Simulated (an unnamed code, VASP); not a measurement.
**Cross-check of B26P26S (V_B-S_P) between VASP and the unnamed code**

One calculation is typed for both programs; each brings its own data sets. How far apart do they land? The structure shown is the start of the unnamed-code relaxation below; VASP solves that cell, so the two are compared at the walk's first step.

Main program and level: unnamed code; plane waves, with VASP 6.6.1 beside it; r2SCAN.

## 1. The starting structure

The cell holds 53 atoms: 26 B, 26 P and 1 S. Its edges and angles: a = 9.623 Å, b = 9.623 Å, c = 9.623 Å, α = 60.0°, β = 60.0°, γ = 60.0°. It derives from BP (BP (F-43m)). Nearest the centre at fractional (0.625, 0.292, 0.625): S53 at 0.99 Å, P45 at 2.43 Å, B15 at 2.47 Å, P37 at 2.48 Å, B21 at 2.48 Å, P39 at 2.49 Å, B23 at 2.50 Å, B18 at 3.33 Å. The cell carries charge +1.

## 2. The unnamed code: relaxation, r2SCAN

The unnamed code runs on its PAW soft_1 files.

The two programs are compared at the cell with which this relaxation starts, whose forces are those of its first step.

Input file input.yaml:

```yaml
crystal:
  lattice:
    - [0.0, 6.80455623, 6.80455623]
    - [6.80455623, 0.0, 6.80455623]
    - [6.80455623, 6.80455623, 0.0]
  atoms:
    - { symbol: B, position: [0.0, 0.0, 0.0] }
    - { symbol: P, position: [0.25, 0.25, 0.25] }
    - { symbol: B, position: [0.0, 0.0, 0.33333333] }
    - { symbol: P, position: [0.25, 0.25, 0.58333333] }
    - { symbol: B, position: [0.0, 0.0, 0.66666667] }
    - { symbol: P, position: [0.25, 0.25, 0.91666667] }
    - { symbol: B, position: [0.0, 0.33333333, 0.0] }
    - { symbol: P, position: [0.25, 0.58333333, 0.25] }
    - { symbol: B, position: [0.0, 0.33333333, 0.33333333] }
    - { symbol: P, position: [0.25, 0.58333333, 0.58333333] }
    - { symbol: B, position: [0.0, 0.33333333, 0.66666667] }
    - { symbol: P, position: [0.25, 0.58333333, 0.91666667] }
    - { symbol: B, position: [0.0, 0.66666667, 0.0] }
    - { symbol: P, position: [0.25, 0.91666667, 0.25] }
    - { symbol: B, position: [0.0, 0.66666667, 0.33333333] }
    - { symbol: P, position: [0.25, 0.91666667, 0.58333333] }
    - { symbol: B, position: [0.0, 0.66666667, 0.66666667] }
    - { symbol: P, position: [0.25, 0.91666667, 0.91666667] }
    - { symbol: B, position: [0.33333333, 0.0, 0.0] }
    - { symbol: P, position: [0.58333333, 0.25, 0.25] }
    - { symbol: B, position: [0.33333333, 0.0, 0.33333333] }
    - { symbol: S, position: [0.58333333, 0.25, 0.58333333] }
    - { symbol: B, position: [0.33333333, 0.0, 0.66666667] }
    - { symbol: P, position: [0.58333333, 0.25, 0.91666667] }
    - { symbol: B, position: [0.33333333, 0.33333333, 0.0] }
    - { symbol: P, position: [0.58333333, 0.58333333, 0.25] }
    - { symbol: B, position: [0.33333333, 0.33333333, 0.33333333] }
    - { symbol: P, position: [0.58333333, 0.58333333, 0.58333333] }
    - { symbol: B, position: [0.33333333, 0.33333333, 0.66666667] }
    - { symbol: P, position: [0.58333333, 0.58333333, 0.91666667] }
    - { symbol: B, position: [0.33333333, 0.66666667, 0.0] }
    - { symbol: P, position: [0.58333333, 0.91666667, 0.25] }
    - { symbol: B, position: [0.33333333, 0.66666667, 0.33333333] }
    - { symbol: P, position: [0.58333333, 0.91666667, 0.58333333] }
    - { symbol: B, position: [0.33333333, 0.66666667, 0.66666667] }
    - { symbol: P, position: [0.58333333, 0.91666667, 0.91666667] }
    - { symbol: B, position: [0.66666667, 0.0, 0.0] }
    - { symbol: P, position: [0.91666667, 0.25, 0.25] }
    - { symbol: B, position: [0.66666667, 0.0, 0.33333333] }
    - { symbol: P, position: [0.91666667, 0.25, 0.58333333] }
    - { symbol: B, position: [0.66666667, 0.0, 0.66666667] }
    - { symbol: P, position: [0.91666667, 0.25, 0.91666667] }
    - { symbol: B, position: [0.66666667, 0.33333333, 0.0] }
    - { symbol: P, position: [0.91666667, 0.58333333, 0.25] }
    - { symbol: B, position: [0.66666667, 0.33333333, 0.33333333] }
    - { symbol: P, position: [0.91666667, 0.58333333, 0.58333333] }
    - { symbol: P, position: [0.91666667, 0.58333333, 0.91666667] }
    - { symbol: B, position: [0.66666667, 0.66666667, 0.0] }
    - { symbol: P, position: [0.91666667, 0.91666667, 0.25] }
    - { symbol: B, position: [0.66666667, 0.66666667, 0.33333333] }
    - { symbol: P, position: [0.91666667, 0.91666667, 0.58333333] }
    - { symbol: B, position: [0.66666667, 0.66666667, 0.66666667] }
    - { symbol: P, position: [0.91666667, 0.91666667, 0.91666667] }
  host:
    repeats: [3, 3, 3]
    atoms:
      - { symbol: B, position: [0.0, 0.0, 0.0] }
      - { symbol: P, position: [0.75, 0.75, 0.75] }
total_charge: 1
basis:
  ecutwfc: 500
  xc_grid: 2
hamiltonian:
  xc: r2scan
  pseudopotentials: { kind: paw, paw: { folder: soft_1 } }
kpoints:
  mp_grid: { grid: [2, 2, 2], shift: [0.5, 0.5, 0.5] }
magnetization:
  spin_polarized: true
  initial_magnetization: 1
  spin_locking: { lock_magnetization: hard }
scf:
  occupations: { method: fixed }
  max_iter: 60
output:
  forces: true
  charged_corrections:
    epsilon: 9.31
    static_epsilon: 9.42
    defect_position: [0.625, 0.291667, 0.625]
relax:
  f_tol: 0.02
  max_steps: 80
  random_displacement: { amplitude: 0.05, seed: 4099 }
checkpoint:
  write: "../qp1_M1.relax.run"
  compress: false
  write_wavefunctions: true
  write_every: 100000
```

Run with:

```
$ dft run input.yaml --threads 4 --pin off --max-ram 7536MiB --backend cpu --events-out ev --progress --plain --runs-dir out
```

Numbers of over 12 decimals in the logs are rounded to 6 here.

Log:

```text
Warning: This run holds its total moment fixed (magnetization.spin_locking.lock_magnetization: hard) and mixes its density by anderson or broyden (scf.mixing.algorithm, typed or taken by auto). Slabs with a fixed moment have converged under broyden above another state at the same moment, at the default mixing steps and at smaller ones, and under scf.lower_state_search: standard, light or off a state that such a mixer [...]
Engine: dft, aarch64-unknown-linux-gnu
Pseudopotentials: kind: paw
Pseudopotential: B, paw, valence charge 3, recommended cutoff 500 eV (meta_gga), soft_1/B.paw
Pseudopotential: P, paw, valence charge 5, recommended cutoff 500 eV (meta_gga), soft_1/P.paw
Pseudopotential: S, paw, valence charge 6, recommended cutoff 500 eV (meta_gga), soft_1/S.paw
Functional definition: r2SCAN
  parameter k0 = 0.174
  parameter k1 = 0.065
  parameter a1 = 4.9479
  exchange = r2scan_x(k0 = k0, k1 = k1, a1 = a1)
  correlation = r2scan_c
Crystal: 53 atoms, lattice volume = 630.129 Å³
Basis set: ecut = 500 eV, 16049 PW (Γ), exchange–correlation on 144×144×144 points (8 copies of the dense FFT grid, shifted against one another)
Bands: 160, of which v1, the nominal top of the filled ones, is band 107 counted from 1 (106 counted from 0)
Symmetry: 1 space group operations
k-points: 4 of 8 (time reversal used)
Non-local potential: B, projectors of the file, l = 0: 2, l = 1: 2, l = 2: 1
Non-local potential: P, projectors of the file, l = 0: 2, l = 1: 2, l = 2: 1
Non-local potential: S, projectors of the file, l = 0: 2, l = 1: 2, l = 2: 1
PAW form: soft (Blöchl's): semilocal exchange-correlation on the pseudo side does not see the compensation charge
PAW frozen core: B, regenerated for the run's functional (the file was generated under x = pbe(κ = 0.804, μ = 0.219515), c = pbe(β = 0.066725))
PAW frozen core: P, regenerated for the run's functional (the file was generated under x = pbe(κ = 0.804, μ = 0.219515), c = pbe(β = 0.066725))
PAW frozen core: S, regenerated for the run's functional (the file was generated under x = pbe(κ = 0.804, μ = 0.219515), c = pbe(β = 0.066725))
PAW one-centre angular grid: B, 302 points (default); XC on 223 of its mesh's 2233 points in the sphere
PAW one-centre angular grid: P, 302 points (default); XC on 160 Gauss nodes
PAW one-centre angular grid: S, 302 points (default); XC on 160 Gauss nodes
Initial density: superposition of atomic densities (chi_scale 0.1, normalization cell, long waves kept (reshape's long-wave potential 0.16 eV rms))
Starting moments: Σ|m| = 1 μB on 53 of 53 sites
Initial wavefunctions: pseudopotential atomic-orbital guess
Functional: x = r2scan, c = r2scan; τ floored in thin density (d = 2e-4 eV/Å³)
SCF iter   1: F=—  HF=-24756.314334 eV  |F-HF|=—  |Δ(HF+E_count)|=         —  Δρ=4.28e-2 (↑4.20e-2 ↓4.28e-2)  dr2=5.56e1  dr2_τ=1.37e0  dr2_m=3.49e-2  M=1.000 μB ∫|m|=1.003 μB  β_m=1.20  ethr=3.10e-3  ⟨swp⟩=5.4  Hψ=4823  notcnv=0  defer=398
preconditioner: auto → Resta (q_TF=auto, 2.277 Å⁻¹)  ε∞=4.5  [insulator: Δε(μ)=0.109 eV  Ē_g=11.594 eV  n_scr=136 (ndim 8)  ℏωp=21.6 eV  f_vac=0.000  ε∞_Penn≈4.5]
spin=Collinear: Resta preconditioning applied to the charge; magnetization (m = ρ↑ − ρ↓) channel mixes plain (no charge-response kernel on spin).
SCF iter   2: F=—  HF=-24748.671146 eV  |F-HF|=—  |Δ(HF+E_count)|=    7.64e0  Δρ=2.90e-2 (↑2.90e-2 ↓2.90e-2)  dr2=2.36e1  dr2_τ=4.72e-2  dr2_m=3.41e-3  M=1.000 μB ∫|m|=1.056 μB  β_m=1.20  ethr=3.10e-3  ⟨swp⟩=2.9  Hψ=2016  notcnv=0  defer=410  κ⁻¹=1.0e0(r=1)
SCF iter   3: F=—  HF=-24745.111339 eV  |F-HF|=—  |Δ(HF+E_count)|=    3.56e0  Δρ=1.08e-2 (↑1.06e-2 ↓1.08e-2)  dr2=2.70e0  dr2_τ=1.01e-2  dr2_m=8.60e-4  M=1.000 μB ∫|m|=1.164 μB  β_m=1.20  ethr=3.10e-3  ⟨swp⟩=3.0  Hψ=2023  notcnv=0  defer=410  κ⁻¹=5.4e-2(r=2)
SCF iter   4: F=—  HF=-24745.009401 eV  |F-HF|=—  |Δ(HF+E_count)|=   1.02e-1  Δρ=5.77e-3 (↑5.77e-3 ↓5.77e-3)  dr2=8.99e-1  dr2_τ=2.69e-3  dr2_m=1.61e-4  M=1.000 μB ∫|m|=1.170 μB  β_m=1.20  ethr=1.27e-3  ⟨swp⟩=2.0  Hψ=1147  notcnv=0  defer=412  κ⁻¹=9.2e-3(r=3)
SCF iter   5: F=—  HF=-24744.980100 eV  |F-HF|=—  |Δ(HF+E_count)|=   2.93e-2  Δρ=1.26e-3 (↑1.26e-3 ↓1.21e-3)  dr2=4.02e-2  dr2_τ=5.38e-4  dr2_m=2.31e-4  M=1.000 μB ∫|m|=1.141 μB  β_m=1.20  ethr=4.22e-4  ⟨swp⟩=3.2  Hψ=1906  notcnv=0  defer=412  κ⁻¹=2.7e-4(r=4)
[...]
k-point 2 ↑: bands = [... 103 lower, 7.6364, 8.2124, 8.2422, 8.5948, 9.4336, 10.8726, 11.6600, 11.7996, ... 49 higher]
  k-point 3 ↓: bands = [... 103 lower, 7.7961, 8.2509, 8.4017, 8.9235, 9.8293, 10.8986, 11.6861, 11.8207, ... 49 higher]
--- Relaxed structure (12 steps of the walk, 10 accepted, 0 SCFs on fresh bases) ---
  F+E_penalty+E_count = -24746.34826703 eV   max|allowed force component| = 2.109e-3 eV/Å
  atoms:
    - { symbol: B, position: [0.00204731, 0.000114, -0.000643467] }
    - { symbol: P, position: [0.252298, 0.249026, 0.249578] }
    - { symbol: B, position: [0.00181211, -8.411560362753452e-5, 0.332586] }
    - { symbol: P, position: [0.251366, 0.248699, 0.581350] }
    - { symbol: B, position: [-0.00228468, 0.00216547, 0.667534] }
    - { symbol: P, position: [0.253446, 0.249028, 0.915191] }
    - { symbol: B, position: [0.00219788, 0.333720, -0.000405162] }
    - { symbol: P, position: [0.251726, 0.583551, 0.248879] }
    - { symbol: B, position: [-0.00267279, 0.334781, 0.335226] }
    - { symbol: P, position: [0.253272, 0.582698, 0.581610] }
    - { symbol: B, position: [0.000908694, 0.334477, 0.667289] }
    - { symbol: P, position: [0.252452, 0.583321, 0.915942] }
    - { symbol: B, position: [0.00257925, 0.666450, -0.00064677] }
    - { symbol: P, position: [0.251565, 0.916426, 0.248991] }
    - { symbol: B, position: [0.00196068, 0.666654, 0.332847] }
    - { symbol: P, position: [0.252191, 0.916953, 0.581734] }
    - { symbol: B, position: [0.0020424, 0.666881, 0.666408] }
    - { symbol: P, position: [0.251796, 0.916258, 0.916163] }
    - { symbol: B, position: [0.335192, -0.000248254, -0.000744631] }
    - { symbol: P, position: [0.584171, 0.248727, 0.248665] }
    - { symbol: B, position: [0.334974, -0.000261577, 0.332315] }
    - { symbol: S, position: [0.582509, 0.248081, 0.580420] }
    - { symbol: B, position: [0.334443, -0.000823831, 0.666091] }
    - { symbol: P, position: [0.586558, 0.248395, 0.922582] }
    - { symbol: B, position: [0.337378, 0.334357, -0.00465728] }
    - { symbol: P, position: [0.584403, 0.582775, 0.250419] }
    - { symbol: B, position: [0.334442, 0.333496, 0.331753] }
    - { symbol: P, position: [0.585473, 0.591081, 0.580896] }
    - { symbol: B, position: [0.334557, 0.331489, 0.663985] }
    - { symbol: P, position: [0.585271, 0.583837, 0.916480] }
    - { symbol: B, position: [0.335771, 0.666487, -0.000898544] }
    - { symbol: P, position: [0.584717, 0.916767, 0.249313] }
    - { symbol: B, position: [0.335110, 0.666701, 0.332321] }
    - { symbol: P, position: [0.584177, 0.916088, 0.581382] }
    - { symbol: B, position: [0.336738, 0.663409, 0.666882] }
    - { symbol: P, position: [0.584479, 0.917894, 0.915307] }
    - { symbol: B, position: [0.669962, 0.000859574, -0.00343178] }
    - { symbol: P, position: [0.917714, 0.249194, 0.250934] }
    - { symbol: B, position: [0.668727, -0.000798156, 0.331790] }
    - { symbol: P, position: [0.923288, 0.250447, 0.584018] }
    - { symbol: B, position: [0.666551, -0.000172919, 0.664106] }
    - { symbol: P, position: [0.919736, 0.249621, 0.916930] }
    - { symbol: B, position: [0.670144, 0.334229, -0.00175717] }
    - { symbol: P, position: [0.919042, 0.583693, 0.249041] }
    - { symbol: B, position: [0.666530, 0.331578, 0.332236] }
    - { symbol: P, position: [0.919579, 0.584119, 0.582351] }
    - { symbol: P, position: [0.919061, 0.583512, 0.916213] }
    - { symbol: B, position: [0.669238, 0.666593, -0.000842838] }
    - { symbol: P, position: [0.918841, 0.916409, 0.249106] }
    - { symbol: B, position: [0.669750, 0.664257, 0.333247] }
    - { symbol: P, position: [0.917741, 0.918227, 0.581869] }
    - { symbol: B, position: [0.669979, 0.665705, 0.666893] }
    - { symbol: P, position: [0.919232, 0.916054, 0.916526] }
```

It took 9.6 min on 4 threads of Arm Neoverse V2, shared host; peak memory 3.5 GiB.

(Part 1 of 2 ends here.)

[Lines on the potential files, build, host, timing and source positions are cut from VASP's logs without a mark.]

[Logs are printed without paths, hosts, clocks, repeated set-up lines and the standing remarks that a program may print on its own settings, such as how far it seeks lower states.]

[Hosts, paths, dates, database ids (printed as entryN), source tags and the programs' standing remarks are cut or masked in the printed files.]

[VASP runs that did not converge can be left out without a line of their own.]
